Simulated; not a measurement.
# LaB6: relaxing cell and atoms, part 2 of 2

Wanted: the geometry at rest of LaB6 (a known structure type filled with other elements, at an estimated volume), relaxing cell and atoms, and its electronic structure there.

DFT, r2SCAN, no spin polarisation, plane waves, PAW. Relaxing cell and atoms.

**3. The output, continued**

The log, continued:

```text
preconditioner: auto → Resta (q_TF=auto, 2.347 Å⁻¹)  ε∞=5.1  [insulator: Δε(μ)=0.061 eV  Ē_g=11.302 eV  σ=0.010 eV  W_gap=0.75  n_scr=18 (ndim 8)  ℏωp=22.8 eV  f_vac=0.000  D(μ)=7.67/eV (n_scr^D=92)  ε∞_Penn≈5.1]
SCF iter   2: F=—  HF=-7208.389694 eV  |F-HF|=—  |Δ(HF+E_count)|=   3.79e-6  S|Δr|=    0.00e0  Δρ=8.45e-5  dr2=1.32e-5  dr2_τ=1.81e-7  ethr=2.66e-7  ⟨swp⟩=2.9  Hψ=698  notcnv=0
SCF iter   3: F=-7208.389691 eV  HF=-7208.389691 eV  |F-HF|=2.37e-8  |Δ(HF+E_count)|=   3.48e-6  S|Δr|=    0.00e0  Δρ=9.89e-6  dr2=8.29e-8  dr2_τ=2.23e-8  ethr=3.29e-10  ⟨swp⟩=9.7  Hψ=3518  notcnv=0
SCF 4 converged in 3 iterations: F = -7208.389691 eV  dr2 = 8.29e-8
relax step   4: F+E_penalty+E_count = -7208.38969100 eV  Δ(F+E_penalty+E_count) = -7.481e-5 eV  max|allowed force component| = 2.964e-3 eV/Å  Δτ_max = 0.0003 Å  P = +0.027 GPa  Ω = 71.578 Å³  energy of the carried Pulay correction = +1.957e-5 eV  (3 SCF iters, dr2 threshold 9.55e-8 eV, accepted)
Initial wavefunctions: pseudopotential atomic-orbital guess (no wavefunctions were taken with the density)
iter 1 solved again at ethr=1.06e-8 eV; its pass at ethr=3.10e-3 eV (dr2=3.08e-6 eV) is discarded
SCF iter   1: F=—  HF=-7208.389680 eV  |F-HF|=—  |Δ(HF+E_count)|=         —  Δρ=9.86e-6  dr2=8.18e-8  dr2_τ=2.16e-8  ethr=1.06e-8  ⟨swp⟩=4.7  Hψ=3744  notcnv=0
preconditioner: auto → Resta (q_TF=auto, 2.347 Å⁻¹)  ε∞=5.1  [insulator: Δε(μ)=0.061 eV  Ē_g=11.296 eV  σ=0.010 eV  W_gap=0.75  n_scr=18 (ndim 8)  ℏωp=22.8 eV  f_vac=0.000  D(μ)=7.67/eV (n_scr^D=92)  ε∞_Penn≈5.1]
SCF iter   2: F=—  HF=-7208.389680 eV  |F-HF|=—  |Δ(HF+E_count)|=   2.45e-8  S|Δr|=    0.00e0  Δρ=6.35e-6  dr2=3.51e-8  dr2_τ=8.33e-10  ethr=2.82e-10  ⟨swp⟩=2.3  Hψ=617  notcnv=0
SCF iter   3: F=—  HF=-7208.389680 eV  |F-HF|=—  |Δ(HF+E_count)|=   1.00e-8  S|Δr|=    0.00e0  Δρ=9.12e-7  dr2=6.95e-10  dr2_τ=1.28e-10  ethr=1.21e-10  ⟨swp⟩=2.6  Hψ=694  notcnv=0
SCF iter   4: F=—  HF=-7208.389680 eV  |F-HF|=—  |Δ(HF+E_count)|=  2.09e-10  S|Δr|=    0.00e0  Δρ=3.83e-7  dr2=8.73e-11  dr2_τ=1.97e-12  ethr=1.00e-12  ⟨swp⟩=7.0  Hψ=2236  notcnv=0
SCF iter   5: F=-7208.389680 eV  HF=-7208.389680 eV  |F-HF|=0.00e0  |Δ(HF+E_count)|=  7.09e-11  S|Δr|=    0.00e0  Δρ=5.46e-8  dr2=1.95e-12  dr2_τ=1.10e-13  ethr=1.00e-12  ⟨swp⟩=5.8  Hψ=1746  notcnv=0
SCF 5 converged in 5 iterations: F = -7208.389680 eV  dr2 = 1.95e-12
relax step   5: F+E_penalty+E_count = -7208.38967957 eV  Δ(F+E_penalty+E_count) = +1.143e-5 eV  max|allowed force component| = 2.880e-3 eV/Å  Δτ_max = 0.0000 Å  P = +0.027 GPa  Ω = 71.578 Å³  stress off target by 2.72e-2 GPa  SCF on the basis re-selected at this cell (its energy is not comparable with the rows above)  (5 SCF iters)
basis re-selected at this cell: Δ(F+E_penalty+E_count) = +1.143e-5 eV, ΔP = +0.000 GPa vs the last step (what re-selecting the basis moved, of the pressure what is left beyond the Pulay correction that the steps carried, after the strain that the cell walked since its last selection, with what the two solves' SCF thresholds leave and, on support functions, any second-order correction that the steps lacked; it is no measure of the basis error at this ecutwfc). This SCF's stress stands 2.72e-2 GPa from its target on what of the cell is left free (relax.cell.stress_tol is 5.00e-2 GPa) and its largest allowed force component is 2.88e-3 eV/Å (relax.f_tol is 3.00e-2 eV/Å): within both
SCF converged after 5 iterations
Stability not checked: this state was not tested for a lower state beside it, because cold or Methfessel-Paxton smearing, or corrected tetrahedra, fill the levels in a way that the test cannot read (fill_not_monotonic; see scf.lower_state_search)
Free energy (F): -7208.389680 eV
Harris-Foulkes:  -7208.389680 eV  (|F-HF|=0.00e0)
Internal energy: -7208.389560 eV  (E = F + TS)
E sigma→0 (E₀):  -7208.389650 eV
Entropy (-TS):   -0.000119 eV (-0.017 meV/atom)
Fermi energy:    12.372869 eV
--- Per-component energies (eV) ---
  E_band       = 36.118876
  E_kinetic    = 491.881205
  E_local      = -382.571348  (includes V_loc(G=0)·N_el)
  E_nonlocal   = 162.900835
  E_hartree    = 118.619737
  E_xc         = -323.555673
  E_vxc        = -411.691785  (∫ρ·V_xc dr)
  E_paw        = -5919.553790  (= ΣΔE_a)
  E_vpaw       = -81.432187  (= ΣTr[D̂ρ^β])
  E_aug_tail   = -0.000008  (compensation charges beyond the density's cutoff)
  E_vtau       = 19.792706  (kinetic-family band-sum trace: ∫τ·v_τ [+ j·A + Jᵃ·Aᵃ] dr)
  E_ewald      = -1356.068378
  E_core_change = -0.042140  (= ΣΔE_core)
  E_smearing   = -0.000119  (= −TS)
  E_closure    = 0.000000  (closes the sum)
  Σ components = -7208.389680   (vs F -7208.389680, Δ=0.00e0)
--- Forces (eV/Å), atoms counted from 1 ---
  atom   1  La     0.00000000    -0.00000000     0.00000000
  atom   2  B      0.00000000     0.00000000     0.00288028
  atom   3  B     -0.00000000    -0.00000000    -0.00288028
  atom   4  B      0.00288028    -0.00000000     0.00000000
  atom   5  B     -0.00288028     0.00000000    -0.00000000
  atom   6  B      0.00000000     0.00288028     0.00000000
  atom   7  B     -0.00000000    -0.00288028     0.00000000
  max |Σ_I F_I| component: 1.39e-17 eV/Å
--- Stress (GPa, compression-positive) ---
        0.027187       0.000000       0.000000
        0.000000       0.027187       0.000000
        0.000000       0.000000       0.027187
  P = ⅓ Tr σ = 0.0272 GPa (0.272 kbar)
--- Band table (eV; the first three rows and the last of 20) ---
  k-point 0: bands = ["-22.0235", "-5.3269", "-5.3269", "-5.3269", "-4.2836", "3.9236", "4.2132", "4.2132", "4.2132", "4.7987", "4.7987", "10.3236", "10.3236", "10.3236", "12.5598", "12.5598", "12.5598", "13.9541", "13.9541", "14.3620", "14.5278", "14.5278"]
  k-point 1: bands = ["-22.0171", "-5.6224", "-5.3059", "-5.3059", "-3.9633", "2.6137", "4.2030", "4.2030", "4.4563", "4.9043", "6.2733", "9.6386", "9.6386", "10.4135", "11.4909", "13.3166", "13.3166", "14.0404", "14.3948", "14.4251", "14.5599", "14.5599"]
  k-point 2: bands = ["-22.0041", "-6.0203", "-5.2632", "-5.2632", "-3.4742", "1.4170", "4.1732", "4.1732", "4.8083", "5.1468", "8.0438", "8.8676", "8.8676", "10.2721", "10.6124", "13.9159", "13.9159", "14.0438", "14.5269", "14.5848", "14.6248", "14.6248"]
  k-point 19: bands = ["-21.9496", "-5.6009", "-5.6009", "-5.6009", "-3.3495", "1.5251", "1.5251", "1.5251", "7.2633", "7.2633", "7.2633", "9.7607", "9.7607", "9.7607", "13.9447", "14.2652", "14.2652", "14.2652", "14.2918", "14.2918", "14.2918", "16.7529"]
--- Relaxed structure (4 steps of the walk, 4 accepted, 1 SCFs on fresh bases) ---
  F+E_penalty+E_count = -7208.38967957 eV   max|allowed force component| = 2.880e-3 eV/Å   (the final SCF, on the basis selected at the relaxed cell)
  cell:  # Å, volume = 71.5779 Å³
    - [4.152021928934231, -3.209883240645393e-34, -9.62964972193618e-35]
    - [-3.209883240645393e-34, 4.152021928934231, -1.6049416203226965e-35]
    - [-3.209883240645393e-34, -1.6049416203226965e-35, 4.152021928934231]
  atoms:
    - { symbol: La, position: [4.1195044924405486e-19, -2.4605185203717173e-19, 1.1929786765438597e-19] }
    - { symbol: B, position: [0.49999999999999994, 0.49999999999999994, 0.19990575075768147] }
    - { symbol: B, position: [0.49999999999999994, 0.49999999999999994, 0.8000942492423183] }
    - { symbol: B, position: [0.19990575075768147, 0.49999999999999994, 0.49999999999999994] }
    - { symbol: B, position: [0.8000942492423183, 0.49999999999999994, 0.49999999999999994] }
    - { symbol: B, position: [0.49999999999999994, 0.19990575075768147, 0.49999999999999994] }
    - { symbol: B, position: [0.49999999999999994, 0.8000942492423183, 0.49999999999999994] }
--- Löwdin populations: 7 sites ---
  site symbol       q [e]
     0     La      9.9987
     1      B      3.1524
     2      B      3.1524
     3      B      3.1524
     4      B      3.1524
     5      B      3.1524
     6      B      3.1524
  spilling = 0.002990 (of n_electrons = 29.000000)
--- Bader charges: 7 sites ---
  site symbol  charge [e]  shift [e]
     0     La      1.7626     0.0000
     1      B     -0.2938     0.0000
     2      B     -0.2938     0.0000
     3      B     -0.2938     0.0000
     4      B     -0.2938     0.0000
     5      B     -0.2938     0.0000
     6      B     -0.2938     0.0000
  estimated error of the sums over rays = 2.5e-4 e
```

Wall time 41 s (2 threads of AMD EPYC 7R43 (Zen 3), shared host); peak memory 0.62 GiB.

Step by step:

```tsv
step	energy from step 1 (eV/cell)	largest force component (eV/Å)	pressure (GPa)	volume (Å³)
1	0.0000	1.8264	1.88	71.71
2	-0.1156	0.9529	2.68	70.90
3	-0.1614	0.0229	-0.20	71.66
4	-0.1614	0.0030	0.03	71.58
5	-0.1614	0.0029	0.03	71.58
```

Step 1 is the start. Step 5 repeats the geometry before on a plane-wave basis chosen anew for that cell, so the energy can jump there without any move; the table keeps such jumps.

| input's cell | before | after | change |
| --- | --- | --- | --- |
| a (Å) | 4.155 | 4.152 | -0.1 % |
| b (Å) | 4.155 | 4.152 | -0.1 % |
| c (Å) | 4.155 | 4.152 | -0.1 % |
| volume (Å³/atom) | 10.24 | 10.23 | -0.2 % |

The largest move, 0.03 Å, apart from the change of the cell, is shared by several atoms, B2 among them.

**4. Density of states**

States per cell by energy window, from dos.tsv and pdos.tsv (tetrahedra; eV from the Fermi level):

```tsv
from	to	total	B s	B p	La d	La f
-8.0	-7.0	0.89	0.21	0.58	0.06	0.00
-7.0	-6.0	1.21	0.21	0.86	0.10	0.01
-6.0	-5.0	2.35	0.24	1.84	0.15	0.02
-5.0	-4.0	3.02	0.10	2.50	0.29	0.03
-4.0	-3.0	3.43	0.14	3.01	0.19	0.06
-3.0	-2.0	1.19	0.02	1.03	0.09	0.03
-2.0	-1.0	0.28	0.00	0.17	0.09	0.02
-1.0	0.0	0.71	0.01	0.33	0.25	0.11
0.0	1.0	1.33	0.02	0.51	0.32	0.44
```

The bands computed are complete only to about 2.1 eV above the Fermi level.

**5. Charges**

Gathered by element (positive charge: electrons given up): Löwdin charges also hold the electrons that the projection spills.

```tsv
element	atoms	Bader charge (e)	Bader volume (Å³)	Löwdin charge (e)
La	1	+1.76	19.7	+1.00
B	6	-0.29	8.7	-0.15
```

**6. Real-space fields**

Maps in the plane spanned by a and c at height 0.500 along b (axes of the input's cell), one cell: a runs left to right (13 points from zero), c bottom to top (13 points), 90° apart. Near the nuclei they are pseudo-fields.

Valence density. Ten steps from '0' (0.06 e/Å³) to '9' (0.98 e/Å³), finer at the low end (step k begins (100^(k/10) - 1)/99 of the way up):
```
1135799997531
3346798897643
5567898898765
7778999999877
9999999999999
9988998899889
9988998899889
9999999999999
7778999999877
5567898898765
3346798897643
1135799997531
0135799997531
```

ELF. Ten even steps from '0' (0.01) to '9' (0.95):
```
0014678876410
1134530035431
4446740047644
7657873378756
9734764467437
9800342243008
9800342243008
9734764467437
7657873378756
4446740047644
1134530035431
0014678876410
0014799997410
```

Atoms within 0.2 Å of the plane, in fractions of a and c: B at (0.50, 0.20), B at (0.50, 0.80), B at (0.20, 0.50), B at (0.80, 0.50).

At the density minimum on some short contacts:

```tsv
contact	length (Å)	minimum at (fraction)	density (e/Å³)	ELF
B2–B3	1.660	none clear	–	–
```

```
fraction  B2–B3
     0.2  0.794
     0.3   1.02
     0.4   1.05
     0.5   1.04
     0.6   1.05
     0.7   1.02
     0.8  0.794
```

(Smooth valence density in e/Å³ at fractions of each contact.)

**7. Summary of results**

The summary covers parts 1 to 2.

```
                                                 quantity                                                                      value
                                                    moves                                                                          3
                                            energy gained                                                              23.1 meV/atom
                                             largest move                                                                 0.03 Å (B)
                     space group (0.01 Å), before / after                                                              Pm-3m / Pm-3m
                                                     cell  a = 4.152 Å, b = 4.152 Å, c = 4.152 Å, α = 90.00°, β = 90.00°, γ = 90.00°
                                                   volume                                                     10.23 Å³/atom (-0.2 %)
                                      pressure at the end                                                                   0.03 GPa
           formation energy (elements from separate runs)                                                              -0.63 eV/atom
                                                character                                                                      metal
density of states, mean within 0.25 eV of the Fermi level                                                       0.84 per eV per cell
                                            Bader charges                                                        La +1.76, B -0.29 e
```

What this shows: The volume shrank by 0.2 %, and the largest move of an atom is 0.03 Å apart from the change of the cell; the energy fell by 23.1 meV per atom. The run held to 48 symmetry operations, so a lower structure without them is not ruled out. The cell is metallic; within 0.25 eV of the Fermi level the density of states averages 0.84 per eV per cell, mostly B p (43 %), La d (30 %) and La f (24 %). By Bader's partition La gives up most (+1.76 e) and B takes most (-0.29 e). Set against separate runs on the elements (La dhcp, alpha-rhombohedral (B12)), it forms at -0.63 eV per atom, which says nothing yet of rival compounds.

Measured lattice constant a of LaB6: 4.157 Å (300 K; powder; “Magnetostriction of AlFe2B2 in High Magnetic Fields”, 2020, arxiv:2008.00057). This calculation gives 4.152 Å (-0.1 %). The calculation has no thermal expansion or zero-point motion, which count for tenths of a per cent.
